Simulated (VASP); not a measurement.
Set up this calculation in VASP 6.6.1, as the native input.

| Quantity | Value |
| --- | --- |
| Task | single point |
| Functional | PBEsol |
| Potentials or basis | VASP PAW PBE potentials, release 64 (Rb_sv, Cl) |
| Cutoff | 520 eV |
| k mesh | 6 × 6 × 6 |
| Occupations | gaussian, width 0.05 eV |
| Spin | no spin polarisation |
| Dipole correction | no |
| Further INCAR settings | ALGO = Normal; EDIFF = 1e-06; NBANDS = 15 |

The structure of RbCl lies in POSCAR:

```
RbCl
1.0
    3.9359705100      0.0000000000      0.0000000000
    0.0000000000      3.9359705100      0.0000000000
    0.0000000000      0.0000000000      3.9359705100
Rb Cl
1 1
Direct
    0.0000000000      0.0000000000      0.0000000000
    0.5000000000      0.5000000000      0.5000000000
```

Measurements of this composition are mostly on another form, of space group No. 225.

The input as run:

INCAR

```
SYSTEM = RbCl
PREC     = Accurate       ! precision mode
ENCUT    = 520            ! plane-wave cutoff, eV
EDIFF    = 1E-6           ! SCF threshold, eV
ISMEAR   = 0              ! smearing method
SIGMA    = 0.05           ! smearing width, eV
LREAL    = .FALSE.        ! projectors in reciprocal space
LASPH    = .TRUE.         ! aspherical terms in the spheres
NELM     = 100            ! most SCF steps
ALGO     = Normal         ! electronic algorithm
ISIF     = 2              ! what is computed and relaxed
LWAVE    = .FALSE.        ! write WAVECAR
LCHARG   = .TRUE.         ! write CHGCAR
GGA      = PS             ! functional
LELF     = .TRUE.         ! ELF
LVHAR    = .TRUE.       
NBANDS   = 15             ! bands
```

KPOINTS

```
Automatic mesh
0
G
  6 6 6
  0 0 0
```

Potentials or basis: VASP PAW PBE potentials, release 64 (Rb_sv, Cl).

Command:

```sh
$ cat potpaw_PBE.64/Rb_sv/POTCAR potpaw_PBE.64/Cl/POTCAR > POTCAR
$ mpirun -np 1 vasp_std > vasp.out
```

It gave:

The pressure is -0.7 GPa. The band gap on the k mesh is 4.77 eV, indirect (least direct gap 4.87 eV).

Caveat: the PAW data sets were made with another functional, which shifts forces and pressure a little.

Wall time 7.6 s on 1 thread of Intel(R) Xeon(R) 6975P-C (Granite Rapids), on a shared host, peak memory 0.17 GiB.
